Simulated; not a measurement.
# LiAlO2: a listed cell, distorted in several ways

How do energy, forces, pressure and gap of LiAlO2 change under swapped elements, distortions that keep the symmetry, other functionals? Each case is one self-consistent run.

Program: an electronic-structure code. Level of theory: DFT PBE, scalar-relativistic, plane waves, PAW. These are calculated values, not measurements.

## 1. The system as given

The structure is trigonal, space group R-3m (No. 166). Conventional cell: a = 2.793 Å, b = 2.793 Å, c = 14.117 Å, α = 90.00°, β = 90.00°, γ = 120.00°. Li (site symmetry -3m) is surrounded by 6 O at 2.09 Å. Around Al (site symmetry -3m) lie 6 O at 1.91 Å. Around O (site symmetry 3m) lie 3 Al at 1.91 Å and 3 Li at 2.09 Å.

Coordinates:

```cif
data_structure
_symmetry_space_group_name_H-M 'P 1'
_symmetry_Int_Tables_number 1
_cell_length_a 4.9743
_cell_length_b 4.9743
_cell_length_c 4.9743
_cell_angle_alpha 32.612
_cell_angle_beta 32.612
_cell_angle_gamma 32.612
_cell_volume 31.80
loop_
_atom_site_label
_atom_site_type_symbol
_atom_site_fract_x
_atom_site_fract_y
_atom_site_fract_z
_atom_site_occupancy
Li1 Li 0.00000 0.00000 0.00000 1
Al1 Al 0.50000 0.50000 0.50000 1
O1 O 0.23861 0.23861 0.23861 1
O2 O 0.76139 0.76139 0.76139 1
```

The structure comes from the Materials Project (structure only).

## 2. A distortion that keeps the symmetry

Against the listed cell: strain xx, yy, zz, yz, xz, xy = -0.7, -0.7, +0.8, +0.0, +0.0, +0.0 %; atoms moved by 0.15 Å root mean square, at most 0.21 Å.

Input file input.yaml:

```yaml
crystal:
  lattice:
    - [1.3861692057, 0.8003051641, 4.7410565445]
    - [-1.3861692057, 0.8003051641, 4.7410565445]
    - [0.0, -1.6006103281, 4.7410565445]
  atoms:
    - { symbol: Li, position: [0.0, 0.0, 0.0] }
    - { symbol: Al, position: [0.5, 0.5, 0.5] }
    - { symbol: O, position: [0.2235800225, 0.2235800225, 0.2235800225] }
    - { symbol: O, position: [0.7764199775, 0.7764199775, 0.7764199775] }
basis:
  ecutwfc: 420
kpoints:
  mp_grid: { grid: [9, 9, 9] }
hamiltonian:
  xc: pbe
scf:
  occupations: { method: gaussian, width: 0.02 }
output:
  forces: true
  stress: true
  eigenvalues: true
  populations: true
```

Command:

```
$ dft run input.yaml --threads 1 --pin off --max-ram 1331MiB --backend cpu --events-out ev --progress --plain --runs-dir out
```

The program printed, cut to the lines that bear on the results:

```text
Warning: RAYON_NUM_THREADS=1 ignored (pool sized by the plan → 1); use --threads N
[...]
Pseudopotentials: kind: paw
Pseudopotential: Li, paw, valence charge 3, recommended cutoff 420 eV (normal), Li.paw
Pseudopotential: Al, paw, valence charge 3, recommended cutoff 420 eV (normal), Al.paw
Pseudopotential: O, paw, valence charge 6, recommended cutoff 420 eV (normal), O.paw
Functional definition: PBE
[...]
Crystal: 4 atoms, lattice volume = 31.557 Å³
Basis set: ecut = 420 eV, 627 PW (Γ), FFT grids on a1−a3, a2−a3, a3, exchange–correlation on 40×40×72 points (8 copies of the dense FFT grid, shifted against one another)
Bands: 13, of which v1, the nominal top of the filled ones, is band 9 counted from 1 (8 counted from 0)
Symmetry: 12 space group operations
Space group: R-3m (ITA 166), of the structure as read, at distance tolerance 3.2e-5 Å
k-points: 85 of 729
[...]
SCF iter   1: F=—  HF=-1881.520413 eV  |F-HF|=—  |Δ(HF+E_count)|=         —  Δρ=2.92e-3  dr2=5.57e-3  ethr=1.77e-3  ⟨swp⟩=6.2  Hψ=6835  notcnv=0
[...]
SCF iter   6: F=-1881.518918 eV  HF=-1881.518918 eV  |F-HF|=6.62e-10  |Δ(HF+E_count)|=   1.89e-7  Δρ=1.67e-6  dr2=3.38e-10  ethr=1.93e-10  ⟨swp⟩=2.1  Hψ=3712  notcnv=0
[...]
SCF converged after 6 iterations
Free energy (F): -1881.518918 eV
[...]
E sigma→0 (E₀):  -1881.518918 eV
Fermi energy:    10.196313 eV
[...]
--- Forces (eV/Å), atoms counted from 1 ---
  atom   1  Li     0.00000000     0.00000000     0.00000000
  atom   2  Al    -0.00000000     0.00000000     0.00000000
  atom   3  O      0.00000000     0.00000000     6.37733163
  atom   4  O      0.00000000    -0.00000000    -6.37733163
[...]
--- Stress (GPa, compression-positive) ---
       38.476965       0.000000       0.000000
        0.000000      38.476965       0.000000
        0.000000       0.000000      39.675747
  P = ⅓ Tr σ = 38.8766 GPa (388.766 kbar)
--- Band table (eV; the first three rows and the last of 85) ---
  k-point 0: bands = ["-36.8733", "-12.8316", "-9.4208", "2.2614", "5.0106", "5.0106", "6.4086", "6.6053", "6.6053", "13.1944", "16.0594", "19.8757", "22.8314"]
[...]
--- Löwdin populations: 4 sites ---
  site symbol       q [e]
     0     Li      2.2028
     1     Al      1.7799
     2      O      6.9230
     3      O      6.9230
  spilling = 0.009521 (of n_electrons = 18.000000)
```

Run time: 5.1 s. Hardware: 1 thread of an Arm CPU, shared host; peak memory 0.31 GiB.

By site:

```
atom  Löwdin electrons
 Li1              2.20
 Al2              1.78
  O3              6.92
  O4              6.92
```

The Löwdin counts miss 0.17 of the 18 electrons, which the atomic orbitals do not span, so they are no charges.

## 3. Another functional, on a distorted cell: r2SCAN

What differs from the listed cell: strain xx, yy, zz, yz, xz, xy = +2.2, +2.2, +2.2, +0.0, +0.0, +0.0 %.

Input file input.yaml:

```yaml
crystal:
  lattice:
    - [1.4278302578, 0.8243581837, 4.8108416292]
    - [-1.4278302578, 0.8243581837, 4.8108416292]
    - [0.0, -1.6487163674, 4.8108416292]
  atoms:
    - { symbol: Li, position: [0.0, 0.0, 0.0] }
    - { symbol: Al, position: [0.5, 0.5, 0.5] }
    - { symbol: O, position: [0.23860672, 0.23860672, 0.23860672] }
    - { symbol: O, position: [0.76139328, 0.76139328, 0.76139328] }
basis:
  ecutwfc: 500
kpoints:
  mp_grid: { grid: [9, 9, 9] }
hamiltonian:
  xc: r2scan
scf:
  occupations: { method: gaussian, width: 0.02 }
output:
  forces: true
  stress: true
  eigenvalues: true
```

Command:

```
$ dft run input.yaml --threads 1 --pin off --max-ram 1331MiB --backend cpu --events-out ev --progress --plain --runs-dir out
```

The program printed, cut to the lines that bear on the results:

```text
Warning: RAYON_NUM_THREADS=1 ignored (pool sized by the plan → 1); use --threads N
[...]
[... 1 set-up line as earlier in the session ...]
Pseudopotential: Li, paw, valence charge 3, recommended cutoff 500 eV (meta_gga), Li.paw
Pseudopotential: Al, paw, valence charge 3, recommended cutoff 500 eV (meta_gga), Al.paw
Pseudopotential: O, paw, valence charge 6, recommended cutoff 500 eV (meta_gga), O.paw
Functional definition: r2SCAN
[...]
Crystal: 4 atoms, lattice volume = 33.975 Å³
Basis set: ecut = 500 eV, 845 PW (Γ), FFT grids on a1−a3, a2−a3, a3, exchange–correlation on 96×96×160 points (64 copies of the dense FFT grid, shifted against one another)
Bands: 13, of which v1, the nominal top of the filled ones, is band 9 counted from 1 (8 counted from 0)
[... 2 set-up lines as earlier in the session ...]
k-points: 85 of 729
[...]
SCF iter   6: F=-1889.309978 eV  HF=-1889.309978 eV  |F-HF|=4.67e-9  |Δ(HF+E_count)|=   1.96e-7  Δρ=8.50e-6  dr2=1.23e-8  dr2_τ=1.84e-9  ethr=5.56e-10  ⟨swp⟩=5.2  Hψ=4989  notcnv=0
[...]
SCF converged after 6 iterations
Free energy (F): -1889.309978 eV
[...]
E sigma→0 (E₀):  -1889.309978 eV
Fermi energy:    8.836431 eV
[...]
--- Forces (eV/Å), atoms counted from 1 ---
  atom   1  Li    -0.00000000     0.00000000     0.00000000
  atom   2  Al     0.00000000     0.00000000     0.00000000
  atom   3  O      0.00000000    -0.00000000    -0.57197144
  atom   4  O      0.00000000     0.00000000     0.57197144
[...]
--- Stress (GPa, compression-positive) ---
      -11.687113       0.000000      -0.000000
        0.000000     -11.687113       0.000000
       -0.000000       0.000000      -9.308885
  P = ⅓ Tr σ = -10.8944 GPa (-108.944 kbar)
--- Band table (eV; the first three rows and the last of 85) ---
  k-point 0: bands = ["-38.4774", "-13.7509", "-11.9007", "0.7518", "4.5582", "4.5582", "5.3395", "5.3395", "5.3457", "12.1972", "14.3714", "20.1116", "21.5296"]
[...]
```

Wall time 10 s (1 thread of an Arm CPU, shared host); peak memory 0.41 GiB.

## 4. Substitution of an element, cell strained: Al → Ga, first probe

What differs from the listed cell: Ga takes all sites of Al, and lengths are scaled by 1.002 as a first guess of the size; strain xx, yy, zz, yz, xz, xy = -1.6, -1.6, -1.6, +0.0, +0.0, +0.0 %.

Input file input.yaml:

```yaml
crystal:
  lattice:
    - [1.3760006104, 0.7944343228, 4.6362100691]
    - [-1.3760006104, 0.7944343228, 4.6362100691]
    - [0.0, -1.5888686456, 4.6362100691]
  atoms:
    - { symbol: Li, position: [0.0, 0.0, 0.0] }
    - { symbol: Ga, position: [0.5, 0.5, 0.5] }
    - { symbol: O, position: [0.23860672, 0.23860672, 0.23860672] }
    - { symbol: O, position: [0.76139328, 0.76139328, 0.76139328] }
basis:
  ecutwfc: 420
kpoints:
  mp_grid: { grid: [9, 9, 9] }
hamiltonian:
  xc: pbe
scf:
  occupations: { method: gaussian, width: 0.1 }
output:
  forces: true
  stress: true
  eigenvalues: true
```

Command:

```
$ dft run input.yaml --threads 1 --pin off --max-ram 1331MiB --backend cpu --events-out ev --progress --plain --runs-dir out
```

The program printed, cut to the lines that bear on the results:

```text
Warning: RAYON_NUM_THREADS=1 ignored (pool sized by the plan → 1); use --threads N
[...]
[... 2 set-up lines as earlier in the session ...]
Pseudopotential: Ga, paw, valence charge 13, recommended cutoff 420 eV (normal), Ga.paw
[... 2 set-up lines as earlier in the session ...]
[...]
Crystal: 4 atoms, lattice volume = 30.408 Å³
Basis set: ecut = 420 eV, 591 PW (Γ), FFT grids on a1−a3, a2−a3, a3, exchange–correlation on 40×40×72 points (8 copies of the dense FFT grid, shifted against one another)
Bands: 18, of which v1, the nominal top of the filled ones, is band 14 counted from 1 (13 counted from 0)
[... 1 set-up line as earlier in the session ...]
Space group: R-3m (ITA 166), of the structure as read, at distance tolerance 3.1e-5 Å
k-points: 85 of 729
[...]
SCF iter   6: F=-5124.427034 eV  HF=-5124.427034 eV  |F-HF|=1.81e-10  |Δ(HF+E_count)|=   2.03e-8  Δρ=2.58e-6  dr2=2.15e-9  ethr=5.46e-11  ⟨swp⟩=2.0  Hψ=5434  notcnv=0
[...]
SCF converged after 6 iterations
Free energy (F): -5124.427034 eV
[...]
E sigma→0 (E₀):  -5124.427034 eV
Fermi energy:    12.623417 eV
[...]
--- Forces (eV/Å), atoms counted from 1 ---
  atom   1  Li     0.00000000    -0.00000000     0.00000000
  atom   2  Ga    -0.00000000     0.00000000     0.00000000
  atom   3  O      0.00000000    -0.00000000     3.26713514
  atom   4  O      0.00000000     0.00000000    -3.26713514
[...]
--- Stress (GPa, compression-positive) ---
       57.504841       0.000000       0.000000
        0.000000      57.504841      -0.000000
        0.000000      -0.000000      43.955578
  P = ⅓ Tr σ = 52.9884 GPa (529.884 kbar)
--- Band table (eV; the first three rows and the last of 85) ---
  k-point 0: bands = ["-33.1850", "-10.2007", "-7.5697", "-2.7898", "-2.7898", "-2.6631", "-2.2319", "-2.2319", "4.5077", "9.0590", "9.0590", "9.0681", "9.5391", "9.5391", "15.5749", "17.7099", "23.6633", "24.7944"]
[...]
```

Wall time 5.1 s (1 thread of an Arm CPU, shared host); peak memory 0.32 GiB.

(Part 1 of 2 ends here.)
